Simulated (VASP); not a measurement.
Wanted: the native input for a VASP 6.6.1 run.

```yaml
Task: relaxation of cell and atoms
Functional: PBE
Potentials_or_basis: VASP PAW PBE potentials, release 64 (Zn, Ge_d, N)
Cutoff: 600 eV
k_mesh: 6 × 4 × 6
Occupations: gaussian, width 0.03 eV
Spin: no spin polarisation
Further_INCAR_settings: ALGO = Normal; EDIFF = 1e-07; IBRION = 2; EDIFFG = -0.005; NSW = 90; ISIF = 3
```

The structure of ZnGeN2 lies in POSCAR:

```
ZnGeN2                                  
1.0
    5.5092676872      0.0000000000      0.0000000000
    0.0000000000      6.4956840218      0.0000000000
    0.0000000000      0.0000000000      5.2486264782
  Zn              Ge              N             
     4     4     8
Direct
     0.0842590908237633    0.6246232647046356    0.9992920113802904
     0.9157409091762367    0.3753767352953643    0.4992920113802905
     0.4157409091762368    0.1246232647046357    0.4992920113802905
     0.5842590908237633    0.8753767352953644    0.9992920113802904
     0.0763020336365122    0.1254805678049058    0.9999667897877950
     0.9236979663634878    0.8745194321950943    0.4999667897877949
     0.4236979663634878    0.6254805678049057    0.4999667897877949
     0.5763020336365122    0.3745194321950941    0.9999667897877950
     0.0658089685926681    0.1101819192065926    0.3586642588410560
     0.9341910314073320    0.8898180807934076    0.8586642588410560
     0.4341910314073320    0.6101819192065924    0.8586642588410560
     0.5658089685926680    0.3898180807934074    0.3586642588410560
     0.0981038975331002    0.6401464693539882    0.3920769399908587
     0.9018961024668998    0.3598535306460118    0.8920769399908588
     0.4018961024668998    0.1401464693539881    0.8920769399908588
     0.5981038975331002    0.8598535306460118    0.3920769399908587
```

These files were run (other wordings do the same):

INCAR

```
SYSTEM = ZnGeN2
  PREC = Accurate
  ENCUT = 600
  EDIFF = 1E-7
  ISMEAR = 0
  SIGMA = 0.03
  LREAL = .False.
  LASPH = .True.
  NELM = 80
  ALGO = Normal
  ISIF = 3
  LWAVE = .False.
  LCHARG = .False.
  GGA = PE
  IBRION = 2
  NSW = 90
  EDIFFG = -0.005
  LUSENCCL = .False.
```

KPOINTS

```
regular mesh
0
Gamma
  6 4 6
  0 0 0
```

Potentials or basis: VASP PAW PBE potentials, release 64 (Zn, Ge_d, N).

Launch:

```sh
$ cat potpaw_PBE.64/Zn/POTCAR potpaw_PBE.64/Ge_d/POTCAR potpaw_PBE.64/N/POTCAR > POTCAR
$ mpirun -np 1 vasp_std > vasp.out
```

It gave:

The relaxed volume is 11.73 Å³/atom. The relaxed cell is a = 5.509 Å, b = 6.495 Å, c = 5.248 Å, α = 90.00°, β = 90.00°, γ = 90.00° and the space group after relaxing (to 0.05 Å) is Pna2_1 (No. 33). The energy gained by relaxing is 0.0 meV/atom. The ionic steps are 6 and the pressure after relaxing is 0.0 GPa. The largest force after relaxing is 0.003 eV/Å and the band gap on the k mesh is 1.68 eV, direct.

Wall time 41 min on 1 × NVIDIA H100 80GB with 1 thread of AMD EPYC 7R13 Processor (Zen 3), on a shared host, peak memory 1.8 GiB.
